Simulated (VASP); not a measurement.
# TaRu under changes of volume

One of the cells (15.778 Å³/atom); the others are scaled copies at fixed shape and fractional positions:

```
CELL_PARAMETERS angstrom
3.04526 0.00000 0.00000
0.00000 3.04526 0.00000
0.00000 0.00000 3.40268
ATOMIC_POSITIONS crystal
Ta 0.50000 0.50000 0.50000
Ru 0.00000 0.00000 0.00000
```

- Program: VASP 6.6.1
- Functional: r2SCAN
- Potentials or basis: VASP PAW PBE potentials, release 64 (Ta_pv, Ru_pv)
- Cutoff: 520 eV
- k mesh: 8 × 8 × 8
- Occupations: fermi-dirac, width 0.05 eV
- Spin: no spin polarisation

```csv
volume (Å³/atom),energy over the lowest point (meV/atom),pressure (GPa)
15.146,?,?
15.462,5.70,5.8
15.778,0.00,0.0
16.093,4.99,-5.1
16.409,19.61,-9.7
```

Question: What does the run at 15.146 Å³/atom give?

Answer: Energy over the lowest point 23.30 meV/atom; pressure 12.1 GPa.

Worked out: A Birch-Murnaghan fit of order 2 (a polynomial in V^(-2/3)) to the other rows has its minimum at 15.78 Å³/atom with B0 = V·E''(V) = 270 GPa at fixed shape and positions, which overstates the stiffness. It gives 23.19 meV/atom at 15.146 Å³/atom, against the run's 23.30, and -dE/dV = 12.1 GPa, against 12.1.

Energies are extrapolated to zero smearing.

Caveats: the PAW data sets were made with another functional, which shifts forces and pressure a little.

Cost: 5 timed runs behind this (r2SCAN equation of state; inputs of 2 atoms) needed 50 to 52 s of wall time each (median 51 s), on one MPI rank of Intel Xeon 6975P-C (Granite Rapids). Launch command: `mpirun -np 1 vasp_std > vasp.out`. The hosts were shared with other jobs.
